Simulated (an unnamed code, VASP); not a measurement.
## Cross-check of Sn8TeSe7 (SnSe0.9Te0.1, orthorhombic SnSe-type solid solution) between VASP and the unnamed code

Aim: how closely do two programs agree when they are given the same cell, functional and k mesh? The cell is invented: As first built, before any earlier steps moved the atoms or strained the cell (in the runner's words): 1x2x2 conventional cells of the SnSe type (32 atoms: 14 Se, 16 Sn, 2 Te); Se/Te share their sites, the best of 600 random draws by like-pair counts in two shells; start lattice of SnSe; atoms moved at random by 0.02 A. It may not be a known or stable phase. Of the first pair: The structure shown is the end of the unnamed-code relaxation below.

Program: the unnamed code. Level of theory: plane waves, with VASP 6.6.1 beside it; PBEsol and PBE with D3(BJ). Results are calculated unless marked as measured.

## 1. Set-up

The cell holds 32 atoms: 14 Se, 16 Sn and 2 Te. Cell: a = 11.437 Å, b = 8.332 Å, c = 8.858 Å, α = 90.0°, β = 90.0°, γ = 90.0°. It derives from SnSe (SnSe type, space group 62), repeated 1×2×2. As first built, before any earlier steps moved the atoms or strained the cell (in the runner's words): 1x2x2 conventional cells of the SnSe type (32 atoms: 14 Se, 16 Sn, 2 Te); Se/Te share their sites, the best of 600 random draws by like-pair counts in two shells; start lattice of SnSe; atoms moved at random by 0.02 A.

## 2. The unnamed code: relaxation, PBEsol

The unnamed code runs on its default PAW (the set named soft_2) files.

This run makes the geometry at which the two programs are then compared.

File input.yaml:

```yaml
crystal:
  lattice:
    - [11.49603, 0.00312, -0.00165]
    - [0.0023, 8.36599, -0.00081]
    - [-0.00129, -0.00086, 8.89295]
  atoms:
    - { symbol: Se, position: [0.8575, 0.12537, 0.24064] }
    - { symbol: Se, position: [0.64053, 0.37748, 0.48763] }
    - { symbol: Se, position: [0.3581, 0.12699, 0.01278] }
    - { symbol: Se, position: [0.1468, 0.3756, 0.26245] }
    - { symbol: Se, position: [0.644, 0.3749, 0.99047] }
    - { symbol: Se, position: [0.35924, 0.12476, 0.5098] }
    - { symbol: Se, position: [0.14405, 0.37487, 0.75849] }
    - { symbol: Se, position: [0.8536, 0.6242, 0.23834] }
    - { symbol: Se, position: [0.64232, 0.87281, 0.488] }
    - { symbol: Se, position: [0.35987, 0.62231, 0.01312] }
    - { symbol: Se, position: [0.14289, 0.87441, 0.26009] }
    - { symbol: Se, position: [0.85637, 0.62493, 0.74228] }
    - { symbol: Se, position: [0.64117, 0.87503, 0.99098] }
    - { symbol: Se, position: [0.35639, 0.62491, 0.5103] }
    - { symbol: Sn, position: [0.11774, 0.12581, 0.0494] }
    - { symbol: Sn, position: [0.38669, 0.3755, 0.29965] }
    - { symbol: Sn, position: [0.61766, 0.1258, 0.20063] }
    - { symbol: Sn, position: [0.87972, 0.37599, 0.45056] }
    - { symbol: Sn, position: [0.11984, 0.13635, 0.53706] }
    - { symbol: Sn, position: [0.38265, 0.37491, 0.79944] }
    - { symbol: Sn, position: [0.60731, 0.12548, 0.6949] }
    - { symbol: Sn, position: [0.88374, 0.38707, 0.96377] }
    - { symbol: Sn, position: [0.12068, 0.62378, 0.0502] }
    - { symbol: Sn, position: [0.38271, 0.87402, 0.30012] }
    - { symbol: Sn, position: [0.61369, 0.62432, 0.20115] }
    - { symbol: Sn, position: [0.88268, 0.874, 0.45134] }
    - { symbol: Sn, position: [0.11665, 0.61271, 0.53704] }
    - { symbol: Sn, position: [0.39311, 0.87435, 0.80587] }
    - { symbol: Sn, position: [0.61779, 0.6249, 0.70133] }
    - { symbol: Sn, position: [0.88056, 0.86344, 0.96373] }
    - { symbol: Te, position: [0.86048, 0.12517, 0.73672] }
    - { symbol: Te, position: [0.13994, 0.87463, 0.76406] }
kpoints:
  mp_grid: { grid: [2, 2, 2], shift: [0.5, 0.5, 0.5] }
hamiltonian:
  xc: pbesol
scf:
  occupations: { method: fermi_dirac, width: 0.01 }
output:
  forces: true
  stress: true
relax:
  f_tol: 0.02
  max_steps: 45
  cell: { stress_tol: 0.1 }
```

Launch:

```console
$ dft run input.yaml --threads 4 --pin off --max-ram 15360MiB --backend cpu --events-out ev --progress --plain --runs-dir out
```

Numbers of over 12 decimals in the logs are rounded to 6 here.

What it wrote:

```text
The last accepted step is kept in <dir> (removed where the run ends without a failure and the disk answers)
Engine: dft, aarch64-unknown-linux-gnu
Pseudopotentials: kind: paw
Pseudopotential: Se, paw, valence charge 16, recommended cutoff 420 eV (normal), Se.paw
Pseudopotential: Sn, paw, valence charge 14, recommended cutoff 420 eV (normal), Sn.paw
Pseudopotential: Te, paw, valence charge 16, recommended cutoff 420 eV (normal), Te.paw
Functional definition: PBEsol
  exchange = pbesol_x
  correlation = pbesol_c
Crystal: 32 atoms, lattice volume = 855.285 Å³
Basis set: ecut = 420 eV, 16633 PW (Γ), exchange–correlation on 160×120×120 points (8 copies of the dense FFT grid, shifted against one another)
Bands: 288, of which v1, the nominal top of the filled ones, is band 240 counted from 1 (239 counted from 0)
Symmetry: 1 space group operations
Space group: P1 (ITA 1), of the structure as read, at distance tolerance 9.5e-5 Å
k-points: 4 of 8 (time reversal used)
Non-local potential: Se, projectors of the file, l = 0: 2, l = 1: 2, l = 2: 3, l = 3: 1
Non-local potential: Sn, projectors of the file, l = 0: 2, l = 1: 2, l = 2: 2, l = 3: 2
Non-local potential: Te, projectors of the file, l = 0: 2, l = 1: 2, l = 2: 2, l = 3: 2
PAW form: soft (Blöchl's): semilocal exchange-correlation on the pseudo side does not see the compensation charge
PAW frozen core: Se, regenerated for the run's functional, and the local potential with it (the file was generated under x = pbe(κ = 0.804, μ = 0.219515), c = pbe(β = 0.066725))
PAW frozen core: Sn, regenerated for the run's functional, and the local potential with it (the file was generated under x = pbe(κ = 0.804, μ = 0.219515), c = pbe(β = 0.066725))
PAW frozen core: Te, regenerated for the run's functional, and the local potential with it (the file was generated under x = pbe(κ = 0.804, μ = 0.219515), c = pbe(β = 0.066725))
PAW one-centre angular grid: Se, 590 points (default); XC on 64 Gauss nodes
PAW one-centre angular grid: Sn, 590 points (default); XC on 64 Gauss nodes
PAW one-centre angular grid: Te, 590 points (default); XC on 64 Gauss nodes
Initial density: superposition of atomic densities (neutral atoms: chi_scale 0, normalization atom), corrected by the library's trained network
Initial wavefunctions: pseudopotential atomic-orbital guess
Functional: x = pbesol(κ = 0.804, μ = 0.123457), c = pbesol(β = 0.046)
SCF iter   1: F=—  HF=-184951.669836 eV  |F-HF|=—  |Δ(HF+E_count)|=         —  Δρ=3.27e-3  dr2=1.54e-1  ethr=1.77e-3  ⟨swp⟩=6.0  Hψ=4236  notcnv=0  defer=14
preconditioner: auto → Resta (q_TF=auto, 2.478 Å⁻¹)  ε∞=2.9  [insulator: Δε(μ)=1.444 eV  Ē_g=16.577 eV  σ=0.010 eV  W_gap=1.00  n_scr=224 (ndim 8)  ℏωp=22.7 eV  f_vac=0.001  D(μ)=0.00/eV (n_scr^D=0)  ε∞_Penn≈2.9]
SCF iter   2: F=—  HF=-184951.609784 eV  |F-HF|=—  |Δ(HF+E_count)|=   6.01e-2  Δρ=1.61e-3  dr2=3.65e-2  ethr=3.21e-5  ⟨swp⟩=3.0  Hψ=1526  notcnv=0  defer=157
SCF iter   3: F=—  HF=-184951.601518 eV  |F-HF|=—  |Δ(HF+E_count)|=   8.27e-3  Δρ=4.00e-4  dr2=2.02e-3  ethr=7.61e-6  ⟨swp⟩=2.2  Hψ=1671  notcnv=0  defer=157
SCF iter   4: F=—  HF=-184951.601164 eV  |F-HF|=—  |Δ(HF+E_count)|=   3.54e-4  Δρ=1.16e-4  dr2=1.41e-4  ethr=4.22e-7  ⟨swp⟩=2.0  Hψ=1648  notcnv=0  defer=157
SCF iter   5: F=—  HF=-184951.601146 eV  |F-HF|=—  |Δ(HF+E_count)|=   1.81e-5  Δρ=2.90e-5  dr2=8.10e-6  ethr=2.95e-8  ⟨swp⟩=2.0  Hψ=1939  notcnv=0  defer=157
SCF iter   6: F=—  HF=-184951.601263 eV  |F-HF|=—  |Δ(HF+E_count)|=   1.17e-4  Δρ=1.13e-5  dr2=3.44e-6  ethr=1.69e-9  ⟨swp⟩=2.0  Hψ=1939  notcnv=0  defer=157
SCF iter   7: F=-184951.601263 eV  HF=-184951.601263 eV  |F-HF|=9.49e-9  |Δ(HF+E_count)|=   4.00e-7  Δρ=2.80e-6  dr2=6.69e-8  ethr=2.08e-11  ⟨swp⟩=3.0  Hψ=4723  notcnv=0
SCF 1 converged in 7 iterations: F = -184951.601263 eV  dr2 = 6.69e-8
  greatest PAW one-centre occupation: 1.000 electrons in one spin orbital (limit 2), on the Se atom at site 3 (counted from 0), in its partial waves of l = 2
relax step   1: F+E_penalty+E_count = -184951.60126283 eV  Δ(F+E_penalty+E_count) = +0.000e0 eV  max|allowed force component| = 6.270e-2 eV/Å  Δτ_max = 0.0000 Å  P = -0.715 GPa  Ω = 855.285 Å³  (7 SCF iters, dr2 threshold 1.00e-7 eV, accepted)
Crystal: 32 atoms, lattice volume = 831.981 Å³
Basis set: ecut = 420 eV, 16267 PW (Γ), exchange–correlation on 160×120×120 points (8 copies of the dense FFT grid, shifted against one another)
Initial density: handed on by an earlier stage of this run
Initial wavefunctions: those handed on with the density
iter 1 solved again at ethr=9.22e-6 eV; its pass at ethr=3.10e-3 eV (dr2=4.42e-2 eV) is discarded
SCF iter   1: F=—  HF=-184951.614021 eV  |F-HF|=—  |Δ(HF+E_count)|=         —  Δρ=1.21e-3  dr2=4.31e-2  ethr=9.22e-6  ⟨swp⟩=5.0  Hψ=5088  notcnv=0
[...]
eigensolver tolerance schedule: the retry pair's looser diagonalisation over-reported the residual by 3737.88 of it (diagonalisation noise at 0.19 of the residual, at the tolerance the schedule requests for it); recorded, not acted on — ethr = c·dr2/N_el stays at c = 1.0e-1
[...]
SCF 4 converged in 8 iterations: F = -184951.627190 eV  dr2 = 5.36e-15
relax step   4: F+E_penalty+E_count = -184951.62719032 eV  Δ(F+E_penalty+E_count) = +2.076e-3 eV  max|allowed force component| = 8.568e-3 eV/Å  Δτ_max = 0.0000 Å  P = -0.015 GPa  Ω = 844.176 Å³  stress off target by 2.34e-2 GPa  SCF on the basis re-selected at this cell (its energy is not comparable with the rows above)  (8 SCF iters)
basis re-selected at this cell: Δ(F+E_penalty+E_count) = +2.076e-3 eV, ΔP = +0.000 GPa vs the last step (what re-selecting the basis moved, of the pressure what is left beyond the Pulay correction that the steps carried, after the strain that the cell walked since its last selection, with what the two solves' SCF thresholds leave and, on support functions, any second-order correction that the steps lacked; it is no m [...]
SCF converged after 8 iterations
Free energy (F): -184951.627190 eV
Harris-Foulkes:  -184951.627190 eV  (|F-HF|=0.00e0)
Internal energy: -184951.627190 eV  (E = F + TS)
E sigma→0 (E₀):  -184951.627190 eV
Fermi energy:    9.715168 eV
--- Per-component energies (eV) ---
  E_band       = -7141.203985
  E_kinetic    = 5000.390432
  E_local      = -49737.268364  (includes V_loc(G=0)·N_el)
  E_nonlocal   = -9406.170079
  E_hartree    = 26733.852384
  E_xc         = -7774.877874
  E_vxc        = -3145.268717  (∫ρ·V_xc dr)
  E_paw        = -100320.381134  (= ΣΔE_a)
  E_vpaw       = -3320.583229  (= ΣTr[D̂ρ^β])
  E_aug_tail   = -0.008789  (compensation charges beyond the density's cutoff)
  E_ewald      = -49466.589138
  E_core_change = 19.425373  (= ΣΔE_core)
  E_smearing   = -0.000000  (= −TS)
  E_closure    = 0.000000  (closes the sum)
  Σ components = -184951.627190   (vs F -184951.627190, Δ=0.00e0)
--- Forces (eV/Å), atoms counted from 1 ---
  atom   1  Se     0.00046701     0.00096564     0.00572179
  atom   2  Se    -0.00138412     0.00144543     0.00053976
  atom   3  Se     0.00091872     0.00176939    -0.00156412
  atom   4  Se     0.00021692    -0.00086758    -0.00141605
  atom   5  Se     0.00182020    -0.00185618     0.00337085
  atom   6  Se     0.00236726    -0.00218676    -0.00038454
  atom   7  Se    -0.00225462    -0.00182217    -0.00838142
  atom   8  Se    -0.00036901     0.00075293     0.00136870
  atom   9  Se    -0.00099350    -0.00157203     0.00148474
  atom  10  Se     0.00136863    -0.00125900    -0.00054678
  atom  11  Se    -0.00064230    -0.00092036    -0.00563700
  atom  12  Se     0.00242774     0.00173607     0.00856839
  atom  13  Se    -0.00243072     0.00228844     0.00044666
  atom  14  Se    -0.00183690     0.00208664    -0.00326116
  atom  15  Sn    -0.00231944    -0.00256903    -0.00044975
  atom  16  Sn     0.00034585     0.00079768     0.00198755
  atom  17  Sn    -0.00148363     0.00034368    -0.00348561
  atom  18  Sn     0.00244788    -0.00456846     0.00086377
  atom  19  Sn    -0.00213908     0.00507565     0.00526929
  atom  20  Sn    -0.00078582    -0.00076725     0.00408084
  atom  21  Sn    -0.00150927     0.00000015    -0.00520016
  atom  22  Sn    -0.00117896     0.00330672    -0.00077568
  atom  23  Sn    -0.00244343     0.00452229    -0.00086654
  atom  24  Sn     0.00174331    -0.00051139     0.00358100
  atom  25  Sn    -0.00019404    -0.00097057    -0.00213847
  atom  26  Sn     0.00227598     0.00266806     0.00070290
  atom  27  Sn     0.00128710    -0.00309204     0.00048764
  atom  28  Sn     0.00146738    -0.00017226     0.00525976
  atom  29  Sn     0.00054498     0.00054868    -0.00415475
  atom  30  Sn     0.00228223    -0.00508847    -0.00545655
  atom  31  Te     0.00504716    -0.00026483     0.00126719
  atom  32  Te    -0.00506349     0.00018094    -0.00128222
  max |Σ_I F_I| component: 9.15e-9 eV/Å
--- Stress (GPa, compression-positive) ---
       -0.022999      -0.000328       0.002489
       -0.000328      -0.016265      -0.000788
        0.002489      -0.000788      -0.006074
  P = ⅓ Tr σ = -0.0151 GPa (-0.151 kbar)
--- Relaxed structure (3 steps of the walk, 2 accepted, 1 SCFs on fresh bases) ---
  F+E_penalty+E_count = -184951.62719032 eV   max|allowed force component| = 8.568e-3 eV/Å   (the final SCF, on the basis selected at the relaxed cell)
  cell:  # Å, volume = 844.1760 Å³
    - [11.437255, 0.00315469, -0.00178572]
    - [0.00232266, 8.332127, -0.000954015]
    - [-0.00139331, -0.00101292, 8.858402]
  atoms:
    - { symbol: Se, position: [0.857558, 0.125410, 0.240560] }
    - { symbol: Se, position: [0.640163, 0.377374, 0.487608] }
    - { symbol: Se, position: [0.358524, 0.127003, 0.012968] }
    - { symbol: Se, position: [0.146510, 0.375654, 0.262872] }
    - { symbol: Se, position: [0.643631, 0.374971, 0.990469] }
    - { symbol: Se, position: [0.359629, 0.124854, 0.509726] }
    - { symbol: Se, position: [0.144112, 0.374796, 0.758412] }
    - { symbol: Se, position: [0.853894, 0.624145, 0.237899] }
    - { symbol: Se, position: [0.641889, 0.872793, 0.487803] }
    - { symbol: Se, position: [0.360243, 0.622426, 0.013161] }
    - { symbol: Se, position: [0.142843, 0.874389, 0.260202] }
    - { symbol: Se, position: [0.856298, 0.625000, 0.742363] }
    - { symbol: Se, position: [0.640773, 0.874942, 0.991043] }
    - { symbol: Se, position: [0.356767, 0.624828, 0.510302] }
    - { symbol: Sn, position: [0.117926, 0.125926, 0.049778] }
    - { symbol: Sn, position: [0.386660, 0.375603, 0.299612] }
    - { symbol: Sn, position: [0.617529, 0.125850, 0.200495] }
    - { symbol: Sn, position: [0.879547, 0.375998, 0.450254] }
    - { symbol: Sn, position: [0.120012, 0.136579, 0.537052] }
    - { symbol: Sn, position: [0.382875, 0.374856, 0.799696] }
    - { symbol: Sn, position: [0.607285, 0.125315, 0.694734] }
    - { symbol: Sn, position: [0.883530, 0.387106, 0.963682] }
    - { symbol: Sn, position: [0.120857, 0.623797, 0.050515] }
    - { symbol: Sn, position: [0.382864, 0.873959, 0.300271] }
    - { symbol: Sn, position: [0.613736, 0.624208, 0.201167] }
    - { symbol: Sn, position: [0.882487, 0.873871, 0.450979] }
    - { symbol: Sn, position: [0.116867, 0.612679, 0.537105] }
    - { symbol: Sn, position: [0.393124, 0.874493, 0.806030] }
    - { symbol: Sn, position: [0.617543, 0.624958, 0.701079] }
    - { symbol: Sn, position: [0.880387, 0.863219, 0.963728] }
    - { symbol: Te, position: [0.860821, 0.125005, 0.736494] }
    - { symbol: Te, position: [0.139586, 0.874793, 0.764281] }
```

Run time: 2.5 min. Hardware: 4 threads of Arm Neoverse V2, shared host; peak memory 4.3 GiB.

[end of part 1 of 3]

[Lines on the potential files, build, host, timing and source positions are cut from VASP's logs without a mark.]

[Logs are printed without paths, hosts, clocks, repeated set-up lines and the standing remarks that a program may print on its own settings, such as how far it seeks lower states.]

[Hosts, paths, dates, database ids (printed as entryN), source tags and the programs' standing remarks are cut or masked in the printed files.]

[VASP runs that did not converge can be left out without a line of their own.]
